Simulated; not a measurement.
**SCF settings study, NaCd₄As₃**

System: NaCd₄As₃, an experimental structure (space group R-3m); the cell holds 8 atoms. Source: COD entry 4326071, which need not be the ambient phase.

```
Na Cd As
1.0
     2.22730    1.28593   11.22700
    -2.22730    1.28593   11.22700
     0.00000   -2.57186   11.22700
Na Cd As
1 4 3
Direct
  0.50000 0.50000 0.50000
  0.09568 0.09568 0.09568
  0.90432 0.90432 0.90432
  0.29908 0.29908 0.29908
  0.70092 0.70092 0.70092
  0.22053 0.22053 0.22053
  0.77947 0.77947 0.77947
  0.00000 0.00000 0.00000
```

Atoms are numbered from 1 in the order listed.

All numbers below come from a development build ahead of 0.2.0, DFT, PBE, PAW, plane waves, scalar-relativistic.

```json
{
  "Plane-wave cutoff": "420 eV",
  "k-point mesh": "5×5×5 (Γ-centred)",
  "Occupations": "Fermi–Dirac smearing, 0.03 eV",
  "Valence electrons": "134",
  "Spin": "off"
}
```

The starting density is a sum of atomic densities corrected by a trained network, so it is already close to self-consistency.

Launched as:
```sh
dft run input.yaml --threads 2 --pin off --max-ram 5120MiB --backend cpu --events-out ev --progress --plain --runs-dir out
```

Machine: 2 threads of Arm Neoverse V2, on a shared host.

One run per row. The search for lower states is off throughout, and rows that name a mixer don't switch to direct minimisation unless they say so. “A, then B” is a new run with the settings A changed by B. Counts include iterations that the program adds to test a close or to solve more bands, and some failed runs stop two short of their limit.

```tsv
settings	iteration limit	outcome	wall time (s)	result against the default run
default SCF settings	default	converged in 6 iterations	9.2	reference
linear mixing, β 0.7, Kerker	70	converged in 26 iterations	11	the same free energy
tetrahedron occupations	70	converged in 10 iterations	7.8	free energy shifted by +0.3 meV/atom, zero-width estimate shifted by +0.1 meV/atom, forces change by up to 0.007 eV/Å
Anderson, β 0.2, history 12, no preconditioner	70	converged in 9 iterations	6.4	the same free energy
Broyden, β 0.5, preconditioner Kerker scaled by the density of states	70	converged in 7 iterations	5.1	the same free energy
linear mixing, β 0.2, no preconditioner	70	converged in 23 iterations	10	the same free energy
linear mixing, β 0.5, no preconditioner	70	cut off at the time limit after 34 iterations	280	cycles
iteration limit 5	5	not converged after 5 iterations	4.7	cut off early
iteration limit 5, then iteration limit raised to 200	200	converged in 7 iterations	5.5	the same free energy
Fermi–Dirac width 0.001 eV, no switch to direct minimisation	70	converged in 10 iterations	6.4	free energy shifted by +0.2 meV/atom, zero-width estimate unchanged, forces change by up to 0.006 eV/Å
1 band beyond the filled ones	70	converged in 7 iterations	6.7	the same free energy
```

With the default settings (MSR1 mixing, preconditioner LDOS) the run converges, with no gap on the k-mesh. At the default threshold and band count the same state takes 6 iterations at best (“default SCF settings”) and 26 at worst (“linear mixing, β 0.7, Kerker”). 2 of 11 runs gave no result.
